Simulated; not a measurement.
## Orbital-resolved density of states of LaF3

```xyz
4
Lattice="-1.8845 1.8845 3.2880 1.8845 -1.8845 3.2880 1.8845 1.8845 -3.2880" Properties=species:S:1:pos:R:3 pbc="T T T"
La    0.0000    0.0000    0.0000
F     1.8845    0.0000    1.6440
F     0.0000    1.8845    1.6440
F     0.0000    0.0000    3.2880
```

Atoms are numbered in the order listed.

The geometry is COD entry 1532322, unchecked; take it as a test cell.

No spin–orbit coupling, which matters for the heavy atoms here.

The calculation used DFT, PBE, all-electron LAPW, scalar-relativistic.

The runs use a Γ-centred 8×8×10 k mesh, Fermi–Dirac smearing of 0.01 eV, basis error target 1 meV/atom, no spin polarisation; this mesh doesn't keep the crystal's whole symmetry, which leaves small spurious terms.

States per eV for one atom of each kind, in 0.4 eV bins named by their centres, from the valence-band top, projected on a minimal set of Löwdin-orthogonalised atomic shells; orbitals are real harmonics on the Cartesian axes, equal curves share a column, and empty bins are left out, as is all above 5.4 eV, near the top of the computed bands.

La1 5d:

```
# E all dz2 dxz=dyz dx2-y2 dxy
-4.0 0.31 0.08 0.09 0.04 0.01
-3.6 0.38 0.05 0.09 0.08 0.07
-3.2 0.55 0.06 0.10 0.16 0.12
-2.8 0.39 0.07 0.08 0.07 0.09
-2.4 0.20 0.05 0.04 0.03 0.04
-2.0 0.08 0.02 0.02 0.01 0.02
-1.6 0.07 0.00 0.02 0.01 0.01
-1.2 0.11 0.01 0.01 0.02 0.05
-0.8 0.15 0.05 0.02 0.01 0.05
-0.4 0.03 0.00 0.01 0.00 0.00
0.0 0.02 0.00 0.01 0.01 0.00
```

La1 5p:

```
# E all pz px=py
-4.0 0.02 0.01 0.01
-3.6 0.03 0.01 0.01
-3.2 0.11 0.03 0.04
-2.8 0.16 0.05 0.05
-2.4 0.18 0.04 0.07
-2.0 0.08 0.05 0.02
-1.6 0.06 0.04 0.01
-1.2 0.03 0.01 0.01
-0.8 0.05 0.01 0.02
-0.4 0.02 0.00 0.01
0.0 0.02 0.01 0.00
```

F2 2p:

```
# E all pz px=py
-4.0 0.82 0.26 0.28
-3.6 1.12 0.38 0.37
-3.2 1.78 0.70 0.54
-2.8 1.84 0.86 0.49
-2.4 2.05 1.05 0.50
-2.0 1.57 0.23 0.67
-1.6 1.81 0.20 0.81
-1.2 0.76 0.13 0.31
-0.8 0.92 0.38 0.27
-0.4 0.35 0.07 0.14
0.0 0.48 0.15 0.16
```

F4 2p:

```
# E all pz px=py
-4.0 0.41 0.31 0.05
-3.6 0.55 0.15 0.20
-3.2 0.86 0.18 0.34
-2.8 0.76 0.15 0.31
-2.4 0.56 0.07 0.24
-2.0 0.52 0.11 0.21
-1.6 0.39 0.07 0.16
-1.2 1.82 0.04 0.89
-0.8 3.89 0.36 1.77
-0.4 1.29 0.66 0.31
0.0 2.77 2.70 0.04
```

Run time: the run behind this (4 atoms in its input) took 46 s of wall time on one thread (processor not recorded). The program was a development build.
